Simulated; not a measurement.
# ZrO2: the cost of one run

Program: an electronic-structure code. Level of theory: DFT PBE, scalar-relativistic, plane waves, PAW. These are calculated values, not measurements.

3 further runs of the same task are left out: 3 set aside as unsound or not needed.

### Step 1. The system as given

Symmetry: P2_1/c, No. 14, monoclinic system. The conventional cell has a = 5.154 Å, b = 5.228 Å, c = 5.330 Å, α = 90.00°, β = 99.44°, γ = 90.00°. Around Zr (site symmetry 1) lie 7 O at 2.06 to 2.26 Å. Around O (site symmetry 1) lie 3 Zr at 2.06 to 2.16 Å. O (site symmetry 1) is surrounded by 4 Zr at 2.16 to 2.26 Å.

As a file:

```cif
data_structure
_symmetry_space_group_name_H-M 'P2_1/c'
_symmetry_Int_Tables_number 14
_cell_length_a 5.1540
_cell_length_b 5.2281
_cell_length_c 5.3297
_cell_angle_alpha 90.000
_cell_angle_beta 99.437
_cell_angle_gamma 90.000
_cell_volume 141.67
loop_
_atom_site_label
_atom_site_type_symbol
_atom_site_symmetry_multiplicity
_atom_site_Wyckoff_symbol
_atom_site_fract_x
_atom_site_fract_y
_atom_site_fract_z
_atom_site_occupancy
Zr1 Zr 4 e 0.72369 0.95785 0.79040 1
O1 O 4 e 0.06921 0.16629 0.84383 1
O2 O 4 e 0.55070 0.25742 0.02140 1
```

### Step 2. At the starting volume (PBE, 4×4×4 mesh)

input.yaml

```yaml
crystal:
  lattice:
    - [5.1539878368, 0.0, 0.0]
    - [0.0, 5.22810872, 0.0]
    - [-0.8738660202, 0.0, 5.2575678148]
  atoms:
    - { symbol: Zr, position: [0.72369083, 0.95785343, 0.79040241] }
    - { symbol: Zr, position: [0.72369083, 0.54214657, 0.29040241] }
    - { symbol: Zr, position: [0.27630917, 0.45785343, 0.70959759] }
    - { symbol: Zr, position: [0.27630917, 0.04214657, 0.20959759] }
    - { symbol: O, position: [0.0692086, 0.16628806, 0.84382813] }
    - { symbol: O, position: [0.0692086, 0.33371194, 0.34382813] }
    - { symbol: O, position: [0.55069697, 0.25742044, 0.02139567] }
    - { symbol: O, position: [0.44930303, 0.75742044, 0.47860433] }
    - { symbol: O, position: [0.55069697, 0.24257956, 0.52139567] }
    - { symbol: O, position: [0.44930303, 0.74257956, 0.97860433] }
    - { symbol: O, position: [0.9307914, 0.66628806, 0.65617187] }
    - { symbol: O, position: [0.9307914, 0.83371194, 0.15617187] }
basis:
  ecutwfc: 420
kpoints:
  mp_grid: { grid: [4, 4, 4] }
hamiltonian:
  xc: pbe
scf:
  occupations: { method: gaussian, width: 0.1 }
output:
  forces: true
  stress: true
  eigenvalues: true
```

On the command line:

```console
dft run input.yaml --threads 8 --pin off --max-ram 16384MiB --backend cpu --events-out ev --progress --plain --runs-dir out
```

Q: Estimate wall time and peak memory on 8 threads of Arm Neoverse V1, shared host.

About 2.2 s, with a peak of 0.79 GiB.
